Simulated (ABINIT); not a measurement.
TePd:

```
Te Pd
1.0
     4.15210    0.00000    0.00000
    -2.07605    3.59582    0.00000
     0.00000    0.00000    5.67190
Te Pd
2 2
Direct
  0.66667 0.33333 0.75000
  0.33333 0.66667 0.25000
  0.00000 0.00000 0.50000
  0.00000 0.00000 0.00000
```

Base run:

```yaml
Program: ABINIT 10.8.3 (patched build)
Functional: LDA
Potentials_or_basis: JTH PAW LDA v2.0
Cutoff: 626 eV
k_mesh: 6 × 6 × 4
Occupations: fermi-dirac, width 0.05 eV
Spin: no spin polarisation
```

Its results: band gap on the k mesh none (metal or under the smearing width); pressure -2.6 GPa.

The run is repeated on the same cell with these changes: k mesh from 6 × 6 × 4 to 3 × 3 × 2. What comes out?

Band gap on the k mesh none (metal or under the smearing width); pressure -2.0 GPa.

Caveats: some runs use coarse meshes.

Not every run made on this cell is shown here.

Cost: of two timed runs behind this (LDA single point; inputs of 4 atoms), the shorter needed 37 s of wall time and the longer 2.2 min, on one thread of Arm Neoverse V1. Launch command: `abinit run.abi > log 2>&1`. The hosts were shared with other jobs.
